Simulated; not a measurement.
# Al2HgSe4: reading a single point

```xyz
7
Lattice="0.0000 5.7663 0.0000 5.7663 0.0000 0.0000 2.8832 2.8832 -5.4249" Properties=species:S:1:pos:R:3 pbc="T T T"
Al    2.8832    5.7663   -2.7124
Hg    0.0000    0.0000    0.0000
Se    4.4689    4.4112   -3.9276
Se    1.5281    4.1806   -1.4973
Se    7.0637    7.1214   -3.9276
Se    4.2382    1.5857   -1.4973
Al    2.8832    2.8832    0.0000
```

Level: PBE, no spin polarisation; 420 eV; 5×5×5 Γ-centred mesh; methfessel-paxton occupations (width 0.0674 eV); the program, fixed geometry.

Question: Give the Bader charges.

Answer: Bader charges in e: Al +2.12, Hg +0.37, Se -1.15. In the mean Al gives up most and Se takes most.

Question: What does the stress say?

Answer: The pressure is 1.9 GPa (compression positive), so with the atoms held at these fractions the cell would first expand.

Question: What is the band gap?

Answer: The gap is 1.56 eV, direct at the points sampled.

Question: Where is the largest force?

Answer: The largest is on Se3 (and as large on other atoms): 0.17 eV/Å, components (0.04, -0.02, 0.16). It makes 122° with the line to a nearest neighbour, Al7 at 2.40 Å.

Question: What is the formation energy?

Answer: -0.69 eV an atom against the elements' usual phases (free molecules for gases, crystals otherwise, with no correction for O₂ or N₂), so it is bound against them; other compounds may still compete. Relaxing would lower it.

Question: Which orbitals make up the band edges?

Answer: Within 0.7 eV of the edges, the states project mainly on Se p (89 %) below the gap and on Hg s (35 %) and Se p (33 %) above it.

Origin: a database entry at a rescaled volume. Caveats: no spin-orbit coupling, which can shift this gap by tenths of an eV.

The run behind this (7 atoms in its input) needed 97 s of wall time on one thread (processor not recorded). The program was a development build.
